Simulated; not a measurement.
# AlGaN$_{2}$: the gap under pressure

AlGaN$_{2}$, P3m1, a = 3.172 Å, c = 5.143 Å. The structure is a Materials Project entry; whether it is the stable form wasn't checked. The program: PBE, PAW, 420 eV, Γ-centred 12×12×6 mesh on 4 atoms, Gaussian smearing 0.02 eV; no spin polarisation. Cell and atoms are relaxed at each pressure, and no other structure is tried, so the rows at high pressure may lie past a change of phase. The gap is sought over the whole zone. The pressures are the targets, met within 0.07 GPa.

| P (GPa) | gap y (eV) |
| --- | --- |
| -3.0 | ? |
| 0.0 | 2.687 |
| 3.0 | 2.801 |
| 8.0 | 2.980 |
| 15.0 | 3.199 |
| 30.0 | 3.606 |
| 60.0 | 4.240 |

Fit y = E0 + αP + βP² to the other rows and predict the missing gap.

Least squares on the rows shown. y = 2.6957 + 0.035603 P − 0.00016490 P². So α = 35.6 meV/GPa at zero pressure. With a term in P³ added, the coefficient of P becomes 0.03873, 9 % more, which shows how far this figure hangs on the form. At P = -3.0 the fit asked for gives 2.587 eV. The run gave 2.564 eV, so the fit is 0.023 eV too high, 1.4 % of the span of the series, against an rms of 0.007 eV on the fitted rows. The row lies outside the fitted range. With a term in P³ added, a fit to the same known rows predicts 2.569 eV, so most of the miss is curvature that the known rows already hold.

Semilocal functionals give gaps under the measured ones; changes of the gap mostly carry over better.

Timing: 13 of the runs behind this (inputs of 4 atoms) took 9.6 to 45 s of wall time each (median 23 s), on one thread of Arm Neoverse V2 or Intel Xeon Platinum 8375C (Ice Lake). Of these: PBE cell relaxation, 36 s. Launch command: `dft run input.yaml --threads 1 --pin off --max-ram 2560MiB --backend cpu --events-out ev --progress --plain --runs-dir out`. The hosts were shared, so the times are rough. The program was a development build.
